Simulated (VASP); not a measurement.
# BeS (F-43m) in VASP: further runs

One crystal, BeS, is run at these levels: PBEsol, TB-mBJ, PW91, PBE+rVV10, RPBE; tasks: band structure, core levels, density of states.

Program: VASP 6.6.1. These are calculated values, not measurements. Logs are shortened: lines on timing, memory, paths and dates and some standing lists are left out, and cuts for length are marked.

### 1 The crystal as given

Symmetry: F-43m, No. 216, cubic system. The conventional cell has a = 4.850 Å, b = 4.850 Å, c = 4.850 Å, α = 90.00°, β = 90.00°, γ = 90.00°. Around S (site symmetry -43m) lie 4 Be at 2.10 Å. Around Be (site symmetry -43m) lie 4 S at 2.10 Å.

### 2 Band structure, PBEsol

Contents of POSCAR:

```
BeS
1.0
    0.0000000000      2.4250000000      2.4250000000
    2.4250000000      0.0000000000      2.4250000000
    2.4250000000      2.4250000000      0.0000000000
S Be
1 1
Direct
    0.7500000000      0.7500000000      0.7500000000
    0.0000000000      0.0000000000      0.0000000000
```

Contents of INCAR.step1:

```
ALGO = Normal
EDIFF = 1E-6
ENCUT = 520
GGA = PS
ISIF = 2
ISMEAR = 0
LASPH = T
LCHARG = T
LREAL = F
LWAVE = F
NBANDS = 11
NELM = 60
PREC = Accurate
SIGMA = 0.02
```

Contents of KPOINTS.step1:

```
k-points
0
Gamma
  10 10 10
```

Contents of INCAR.step2:

```
ALGO = Normal
EDIFF = 1E-6
ENCUT = 520
GGA = PS
ICHARG = 11
ISIF = 2
ISMEAR = 0
LASPH = T
LCHARG = F
LREAL = F
LWAVE = F
NBANDS = 11
NELM = 60
PREC = Accurate
SIGMA = 0.05
```

Contents of KPOINTS.step2:

```
path GXWKGLUWLK,UX
20
line-mode
reciprocal
 0.0000000000  0.0000000000  0.0000000000  G
 0.5000000000  0.0000000000  0.5000000000  X

 0.5000000000  0.0000000000  0.5000000000  X
 0.5000000000  0.2500000000  0.7500000000  W

 0.5000000000  0.2500000000  0.7500000000  W
 0.3750000000  0.3750000000  0.7500000000  K

 0.3750000000  0.3750000000  0.7500000000  K
 0.0000000000  0.0000000000  0.0000000000  G

 0.0000000000  0.0000000000  0.0000000000  G
 0.5000000000  0.5000000000  0.5000000000  L

 0.5000000000  0.5000000000  0.5000000000  L
 0.6250000000  0.2500000000  0.6250000000  U

 0.6250000000  0.2500000000  0.6250000000  U
 0.5000000000  0.2500000000  0.7500000000  W

 0.5000000000  0.2500000000  0.7500000000  W
 0.5000000000  0.5000000000  0.5000000000  L

 0.5000000000  0.5000000000  0.5000000000  L
 0.3750000000  0.3750000000  0.7500000000  K

 0.6250000000  0.2500000000  0.6250000000  U
 0.5000000000  0.0000000000  0.5000000000  X
```

Potentials or basis: VASP PAW PBE potentials, release 64 (S, Be).

Run with:

```sh
> cat potpaw_PBE.64/S/POTCAR potpaw_PBE.64/Be/POTCAR > POTCAR
> cp INCAR.step1 INCAR
> cp KPOINTS.step1 KPOINTS
> mpirun -np 1 vasp_std > vasp.out
> cp INCAR.step2 INCAR
> cp KPOINTS.step2 KPOINTS
> mpirun -np 1 vasp_std > vasp.out
```

OUTCAR:

```text
EDIFF = 1E-6
   ENCUT = 520
   GGA = PS
   ICHARG = 11
   ISIF = 2
   ISMEAR = 0
   LASPH = T
   LREAL = F
   NELM = 60
   PREC = Accurate

 ion  position               nearest neighbor table
   1  0.750  0.750  0.750-   2 2.10   2 2.10   2 2.10   2 2.10
   2  0.000  0.000  0.000-   1 2.10   1 2.10   1 2.10   1 2.10

  LATTYP: Found a face centered cubic cell.
 ALAT       =     4.8500000000

  Lattice vectors:

 A1 = (   0.0000000000,   2.4250000000,   2.4250000000)
 A2 = (   2.4250000000,   0.0000000000,   2.4250000000)
 A3 = (   2.4250000000,   2.4250000000,   0.0000000000)

Analysis of symmetry for initial positions (statically):
=====================================================================
 Subroutine PRICEL returns:
 Original cell was already a primitive cell.

 Routine SETGRP: Setting up the symmetry group for a
 face centered cubic supercell.

 Subroutine GETGRP returns: Found 24 space group operations
 (whereof 24 operations were pure point group operations)
 out of a pool of 48 trial point group operations.

The static configuration has the point symmetry T_d .

Analysis of symmetry for dynamics (positions and initial velocities):
=====================================================================
 Subroutine PRICEL returns:
 Original cell was already a primitive cell.

 Routine SETGRP: Setting up the symmetry group for a
 face centered cubic supercell.

 Subroutine GETGRP returns: Found 24 space group operations
 (whereof 24 operations were pure point group operations)
 out of a pool of 48 trial point group operations.

The dynamic configuration has the point symmetry T_d .

 Subroutine INISYM returns: Found 24 space group operations
 (whereof 24 operations are pure point group operations),
 and found     1 'primitive' translations

----------------------------------------------------------------------------------------

                                     Primitive cell

  volume of cell :      28.5210

  direct lattice vectors                    reciprocal lattice vectors
     0.000000000  2.425000000  2.425000000    -0.206185567  0.206185567  0.206185567
     2.425000000  0.000000000  2.425000000     0.206185567 -0.206185567  0.206185567
     2.425000000  2.425000000  0.000000000     0.206185567  0.206185567 -0.206185567

  length of vectors
     3.429467889  3.429467889  3.429467889     0.357123878  0.357123878  0.357123878

  position of ions in fractional coordinates (direct lattice)
     0.750000000  0.750000000  0.750000000
     0.000000000  0.000000000  0.000000000

  ion indices of the primitive-cell ions
   primitive index   ion index
                 1           1
                 2           2

----------------------------------------------------------------------------------------

 KPOINTS: path GXWKGLUWLK,UX

Interpolating k-points between supplied coordinates.

 Line segments in fractional coordinates (reciprocal lattice):
    0.000000  0.000000  0.000000  ...  0.500000  0.000000  0.500000
    0.500000  0.000000  0.500000  ...  0.500000  0.250000  0.750000
    0.500000  0.250000  0.750000  ...  0.375000  0.375000  0.750000
    0.375000  0.375000  0.750000  ...  0.000000  0.000000  0.000000
    0.000000  0.000000  0.000000  ...  0.500000  0.500000  0.500000
    0.500000  0.500000  0.500000  ...  0.625000  0.250000  0.625000
    0.625000  0.250000  0.625000  ...  0.500000  0.250000  0.750000
    0.500000  0.250000  0.750000  ...  0.500000  0.500000  0.500000
    0.500000  0.500000  0.500000  ...  0.375000  0.375000  0.750000
    0.625000  0.250000  0.625000  ...  0.500000  0.000000  0.500000

 Generated    20 points on each line segment, for a total of    200 k-points:

 Following reciprocal coordinates:
            Coordinates               Weight
  0.000000  0.000000  0.000000      0.005000
  0.026316  0.000000  0.026316      0.005000
  0.052632  0.000000  0.052632      0.005000
  0.078947  0.000000  0.078947      0.005000
  0.105263  0.000000  0.105263      0.005000
  0.131579  0.000000  0.131579      0.005000
[... 16 lines left out ...]
  0.500000  0.026316  0.526316      0.005000
  0.500000  0.039474  0.539474      0.005000
 [... further k-points ...]
   k-points           NKPTS =    200   k-points in BZ     NKDIM =    200   number of bands    NBANDS=     11
   number of dos      NEDOS =    301   number of ions     NIONS =      2
   total plane-waves  NPLWV =  21952
   dimension x,y,z NGX =    28 NGY =   28 NGZ =   28
   dimension x,y,z NGXF=    56 NGYF=   56 NGZF=   56
   ions per type =               1   1
   NGX,Y,Z   is equivalent  to a cutoff of  13.57, 13.57, 13.57 a.u.
   NGXF,Y,Z  is equivalent  to a cutoff of  27.15, 27.15, 27.15 a.u.
 SYSTEM =  unknown system
   PREC   = accura    normal or accurate (medium, high low for compatibility)
   ISTART =      0    job   : 0-new  1-cont  2-samecut
   ICHARG =     11    charge: 1-file 2-atom 10-const
   ISPIN  =      1    spin polarized calculation?
   LNONCOLLINEAR =      F non collinear calculations
   LSORBIT =      F    spin-orbit coupling
   LASPH  =      T    aspherical Exc in radial PAW
   ENCUT  =  520.0 eV  38.22 Ry    6.18 a.u.   6.38  6.38  6.38*2*pi/ulx,y,z
   NELM   =     60;   NELMIN=  2; NELMDL=  0     # of ELM steps
   EDIFF  = 0.1E-05   stopping-criterion for ELM
   LREAL  =      F    real-space projection
   EDIFFG = 0.1E-04   stopping-criterion for IOM
   NSW    =      0    number of steps for IOM
   IBRION =     -1    ionic relax: 0-MD 1-quasi-New 2-CG
   NFREE  =      0    steps in history (QN), initial steepest desc. (CG)
   ISIF   =      2    stress and relaxation
   ISYM   =      2    0-nonsym 1-usesym 2-fastsym
   POTIM  = 0.5000    time-step for ionic-motion
   TEBEG  =    0.0;   TEEND  =   0.0 temperature during run
   PSTRESS=    0.0 pullay stress
   NELECT =       8.0000    total number of electrons
   NUPDOWN=      -1.0000    fix difference up-down
   EMIN   =  10.00;   EMAX   =-10.00  energy-range for DOS
   EFERMI =   0.00;   METHOD = LEGACY
   ISMEAR =     0;   SIGMA  =   0.05  broadening in eV -4-tet -1-fermi 0-gaus
   EFERMI_NEDOS =   21; number of points for ismear=-14 and -15
   IALGO  =     38    algorithm
   IMIX   =      4    mixing-type and parameters
     AMIX     =   0.40;   BMIX     =  1.00
     AMIX_MAG =   1.60;   BMIX_MAG =  1.00
  volume/ion in A,a.u.               =      14.26        96.23
  Fermi-wavevector in a.u.,A,eV,Ry     =   1.071642  2.025110 15.625158  1.148417
  Thomas-Fermi vector in A             =   2.207388
   LORBIT       =      0    0 simple, 1 ext, 2 COOP (PROOUT), +10 PAW based schemes
   GGA     = PS    functional components
   LHFCALC =     F    Hartree Fock is set to
   AEXX    =    0.0000 exact exchange contribution
   IVDW    =     0    specifies the selected vdW correction
   LEPSILON=     F    determine dielectric tensor
   LRPA    =     F    only Hartree local field effects (RPA)
 non-spin polarized calculation
 Gauss-broadening in eV      SIGMA  =   0.05
  energy-cutoff  :      520.00
  volume of cell :       28.52
 maximum number of plane-waves:       785
 NGX is ok and might be reduce to    28

 number of electron       7.9999999 magnetization

 Free energy of the ion-electron system (eV)
  ---------------------------------------------------
  ext. energy  EPLUGINS =         0.00000000
  ---------------------------------------------------
  free energy    TOTEN  =       -10.91458950 eV

  energy without entropy =      -10.91458950  energy(sigma->0) =      -10.91458950

 E-fermi :   4.3665     XC(G=0):  -9.9012

 val. band max:        4.1442533999   @ k =   0.0000   0.0000   0.0000
 cond. band min:       7.0722534362   @ k =   0.5000   0.0000   0.5000
 fundamental gap:      2.9280000363
 Fermi energy:         4.3664709509

 k-point     1 :       0.0000    0.0000    0.0000
  band No.  band energies     occupation
      1      -9.5734      2.00000
      2       4.1443      2.00000
      3       4.1443      2.00000
      4       4.1443      2.00000
      5       9.7543      0.00000
      6       9.7543      0.00000
      7       9.7543      0.00000
      8       9.8506      0.00000
      9      16.9388      0.00000
     10      16.9389      0.00000
     11      18.8201      0.00000

 k-point     2 :       0.0263    0.0000    0.0263
  band No.  band energies     occupation
      1      -9.5627      2.00000
      2       4.0912      2.00000
      3       4.1124      2.00000
      4       4.1124      2.00000
      5       9.6791      0.00000
      6       9.8024      0.00000
      7       9.8024      0.00000
      8       9.9694      0.00000
      9      16.7875      0.00000
     10      16.9539      0.00000
     11      18.8202      0.00000

 k-point     3 :       0.0526    0.0000    0.0526
  band No.  band energies     occupation
      1      -9.5305      2.00000
      2       3.9390      2.00000
      3       4.0205      2.00000
      4       4.0205      2.00000
      5       9.5842      0.00000
      6       9.9429      0.00000
      7       9.9429      0.00000
      8      10.1862      0.00000
      9      16.3888      0.00000
     10      16.9992      0.00000
     11      18.8672      0.00000

 k-point     4 :       0.0789    0.0000    0.0789
  band No.  band energies     occupation
      1      -9.4771      2.00000
      2       3.7049      2.00000
      3       3.8782      2.00000
      4       3.8782      2.00000
      5       9.4822      0.00000
      6      10.1661      0.00000
      7      10.1661      0.00000
      8      10.4649      0.00000
      9      15.8600      0.00000
     10      17.0744      0.00000
     11      18.9984      0.00000

 k-point     5 :       0.1053    0.0000    0.1053
  band No.  band energies     occupation
      1      -9.4032      2.00000
      2       3.4099      2.00000
      3       3.6980      2.00000
      4       3.6980      2.00000
      5       9.3660      0.00000
      6      10.4590      0.00000
      7      10.4590      0.00000
      8      10.7761      0.00000
      9      15.3073      0.00000
     10      17.1792      0.00000
     11      19.2066      0.00000
[... 211 lines left out ...]
 k-point    21 :       0.5000    0.0000    0.5000
  band No.  band energies     occupation
      1      -7.3895      2.00000
      2      -0.9260      2.00000
      3       1.4711      2.00000
      4       1.4711      2.00000
      5       7.0723      0.00000
      6       8.9558      0.00000
      7      16.8931      0.00000
      8      16.8931      0.00000
      9      19.5467      0.00000
     10      20.5618      0.00000
     11      20.9912      0.00000

 k-point    22 :       0.5000    0.0132    0.5132
  band No.  band energies     occupation
      1      -7.3892      2.00000
      2      -0.9232      2.00000
      3       1.4647      2.00000
      4       1.4650      2.00000
      5       7.0880      0.00000
      6       8.9685      0.00000
      7      16.8754      0.00000
      8      16.8787      0.00000
      9      19.5116      0.00000
     10      20.4570      0.00000
     11      20.9887      0.00000

 k-point    23 :       0.5000    0.0263    0.5263
  band No.  band energies     occupation
      1      -7.3880      2.00000
      2      -0.9149      2.00000
      3       1.4454      2.00000
      4       1.4469      2.00000
      5       7.1351      0.00000
      6       9.0064      0.00000
      7      16.8215      0.00000
      8      16.8349      0.00000
      9      19.4184      0.00000
     10      20.1919      0.00000
     11      20.9511      0.00000

 k-point    24 :       0.5000    0.0395    0.5395
  band No.  band energies     occupation
      1      -7.3861      2.00000
      2      -0.9012      2.00000
      3       1.4139      2.00000
      4       1.4176      2.00000
      5       7.2124      0.00000
      6       9.0691      0.00000
      7      16.7293      0.00000
      8      16.7604      0.00000
      9      19.2922      0.00000
     10      19.9116      0.00000
     11      20.9475      0.00000

 [... further k-points ...]

------------------------ aborting loop because EDIFF is reached ----------------------------------------

  FORCE on cell =-STRESS in cart. coord.  units (eV):
  Direction    XX          YY          ZZ          XY          YZ          ZX
  --------------------------------------------------------------------------------------
  -------------------------------------------------------------------------------------
  Total       -0.3926265     -0.3926265     -0.3926265     -0.0000000      0.0000000     -0.0000000
  in kB      -22.0559068    -22.0559068    -22.0559068     -0.0000000      0.0000000     -0.0000000
  external PRESSURE =     -22.0559068 kB  Pullay stress =       0.0000000 kB

 VOLUME and BASIS-vectors are now :
 -----------------------------------------------------------------------------
  energy-cutoff  :      520.00
  volume of cell :       28.52
      direct lattice vectors                 reciprocal lattice vectors
     0.000000000  2.425000000  2.425000000    -0.206185567  0.206185567  0.206185567
     2.425000000  0.000000000  2.425000000     0.206185567 -0.206185567  0.206185567
     2.425000000  2.425000000  0.000000000     0.206185567  0.206185567 -0.206185567

 POSITION                                       TOTAL-FORCE (eV/Angst)
 -----------------------------------------------------------------------------------
      3.63750      3.63750      3.63750        -0.000000     -0.000000     -0.000000
      0.00000      0.00000      0.00000         0.000000      0.000000      0.000000
 -----------------------------------------------------------------------------------
    total drift:                                0.000000      0.000000     -0.000000

  FREE ENERGIE OF THE ION-ELECTRON SYSTEM (eV)
  ---------------------------------------------------
  free  energy   TOTEN  =       -10.9145895014 eV

  energy  without entropy=      -10.9145895014  energy(sigma->0) =      -10.91458950
```

Run time: 28 s. Hardware: 1 thread of Intel Xeon Platinum 8559C (Emerald Rapids), shared host; peak memory 0.18 GiB.

Results:

```
Band gap on the k mesh  : 2.93 eV, indirect (least direct gap 5.60 eV)
Band gap along the path : 2.93 eV, indirect (least direct gap 5.55 eV)
```

Levels at the corners of the path, in eV from the valence-band top:
```
point  band 2  band 3  band 4  band 5  band 6  band 7
    Γ    0.00    0.00    0.00    5.61    5.61    5.61
    X   -5.07   -2.67   -2.67    2.93    4.81   12.75
    X   -5.07   -2.67   -2.67    2.93    4.81   12.75
    W   -4.28   -3.93   -3.41    6.33    7.99    8.34
    W   -4.28   -3.93   -3.41    6.33    7.99    8.34
    K   -4.60   -4.17   -2.22    4.21    7.42   10.51
    K   -4.60   -4.17   -2.22    4.21    7.42   10.51
    Γ    0.00    0.00    0.00    5.61    5.61    5.61
    Γ    0.00    0.00    0.00    5.61    5.61    5.61
    L   -5.86   -1.04   -1.04    5.38    6.48    6.48
    L   -5.86   -1.04   -1.04    5.38    6.48    6.48
    U   -4.60   -4.17   -2.22    4.21    7.42   10.51
    U   -4.60   -4.17   -2.22    4.21    7.42   10.51
    W   -4.28   -3.93   -3.41    6.33    7.99    8.34
    W   -4.28   -3.93   -3.41    6.33    7.99    8.34
    L   -5.86   -1.04   -1.04    5.38    6.48    6.48
    L   -5.86   -1.04   -1.04    5.38    6.48    6.48
    K   -4.60   -4.17   -2.22    4.21    7.42   10.51
    U   -4.60   -4.17   -2.22    4.21    7.42   10.51
    X   -5.07   -2.67   -2.67    2.93    4.81   12.75
```

Caveat: the log is that of the step along the path at fixed density, whose energy, stress, charges and moments have no meaning; the PAW data sets were made with another functional, which shifts forces and pressure a little.

### 3 Band structure, TB-mBJ

POSCAR is that of step 2.

Contents of INCAR.step1:

```
ALGO = Normal
EDIFF = 1E-5
ENCUT = 520
GGA = PE
ISIF = 2
ISMEAR = 0
LASPH = T
LCHARG = F
LREAL = F
LWAVE = T
NBANDS = 11
NELM = 60
PREC = Accurate
SIGMA = 0.02
```

Contents of INCAR.step2:

```
ALGO = Normal
EDIFF = 1E-6
ENCUT = 520
ISIF = 2
ISMEAR = 0
ISTART = 1
LASPH = T
LCHARG = F
LREAL = F
LWAVE = F
METAGGA = MBJ
NBANDS = 11
NELM = 60
PREC = Accurate
SIGMA = 0.02
```

Contents of KPOINTS:

```
k-points
0
Gamma
  10 10 10
```

Contents of KPOINTS_OPT:

```
path GXWKGLUWLK,UX
20
line-mode
reciprocal
 0.0000000000  0.0000000000  0.0000000000  G
 0.5000000000  0.0000000000  0.5000000000  X

 0.5000000000  0.0000000000  0.5000000000  X
 0.5000000000  0.2500000000  0.7500000000  W

 0.5000000000  0.2500000000  0.7500000000  W
 0.3750000000  0.3750000000  0.7500000000  K

 0.3750000000  0.3750000000  0.7500000000  K
 0.0000000000  0.0000000000  0.0000000000  G

 0.0000000000  0.0000000000  0.0000000000  G
 0.5000000000  0.5000000000  0.5000000000  L

 0.5000000000  0.5000000000  0.5000000000  L
 0.6250000000  0.2500000000  0.6250000000  U

 0.6250000000  0.2500000000  0.6250000000  U
 0.5000000000  0.2500000000  0.7500000000  W

 0.5000000000  0.2500000000  0.7500000000  W
 0.5000000000  0.5000000000  0.5000000000  L

 0.5000000000  0.5000000000  0.5000000000  L
 0.3750000000  0.3750000000  0.7500000000  K

 0.6250000000  0.2500000000  0.6250000000  U
 0.5000000000  0.0000000000  0.5000000000  X
```

Potentials or basis: VASP PAW PBE potentials, release 64 (S, Be).

Run with:

```sh
> cat potpaw_PBE.64/S/POTCAR potpaw_PBE.64/Be/POTCAR > POTCAR
> cp INCAR.step1 INCAR
> mpirun -np 1 vasp_std > vasp.out
> cp INCAR.step2 INCAR
> mpirun -np 1 vasp_std > vasp.out
```

Wall time 74 s (1 thread of Intel Xeon Platinum 8559C (Emerald Rapids), shared host); peak memory 0.17 GiB.

It converged, with:

- Band gap on the k mesh: 4.35 eV, indirect (least direct gap 6.78 eV)
- Band gap along the path: 4.35 eV, indirect (least direct gap 6.78 eV)

Levels at the corners of the path, in eV from the valence-band top:
```csv
point,band 1,band 2,band 3,band 4,band 5,band 6,band 7,band 8,band 9
Γ,-13.55,0.00,0.00,0.00,6.86,6.86,6.86,7.27,13.60
X,-11.50,-4.75,-2.43,-2.43,4.35,5.92,14.44,14.44,16.87
X,-11.50,-4.75,-2.43,-2.43,4.35,5.92,14.44,14.44,16.87
W,-11.45,-4.05,-3.54,-2.99,7.45,9.12,9.82,9.94,15.61
W,-11.45,-4.05,-3.54,-2.99,7.45,9.12,9.82,9.94,15.61
K,-11.51,-4.31,-3.73,-2.01,5.51,8.51,11.92,12.58,13.40
K,-11.51,-4.31,-3.73,-2.01,5.51,8.51,11.92,12.58,13.40
Γ,-13.55,0.00,0.00,0.00,6.86,6.86,6.86,7.27,13.60
Γ,-13.55,0.00,0.00,0.00,6.86,6.86,6.86,7.27,13.60
L,-12.02,-5.41,-0.95,-0.95,6.57,7.71,7.71,12.72,15.95
L,-12.02,-5.41,-0.95,-0.95,6.57,7.71,7.71,12.72,15.95
U,-11.51,-4.31,-3.73,-2.01,5.51,8.51,11.92,12.58,13.40
U,-11.51,-4.31,-3.73,-2.01,5.51,8.51,11.92,12.58,13.40
W,-11.45,-4.05,-3.54,-2.99,7.45,9.12,9.82,9.94,15.61
W,-11.45,-4.05,-3.54,-2.99,7.45,9.12,9.82,9.94,15.61
L,-12.02,-5.41,-0.95,-0.95,6.57,7.71,7.71,12.72,15.95
L,-12.02,-5.41,-0.95,-0.95,6.57,7.71,7.71,12.72,15.95
K,-11.51,-4.31,-3.73,-2.01,5.51,8.51,11.92,12.58,13.40
U,-11.51,-4.31,-3.73,-2.01,5.51,8.51,11.92,12.58,13.40
X,-11.50,-4.75,-2.43,-2.43,4.35,5.92,14.44,14.44,16.88
```

Caveat: the PAW data sets were made with another functional, which shifts forces and pressure a little.

[end of part 1 of 2]
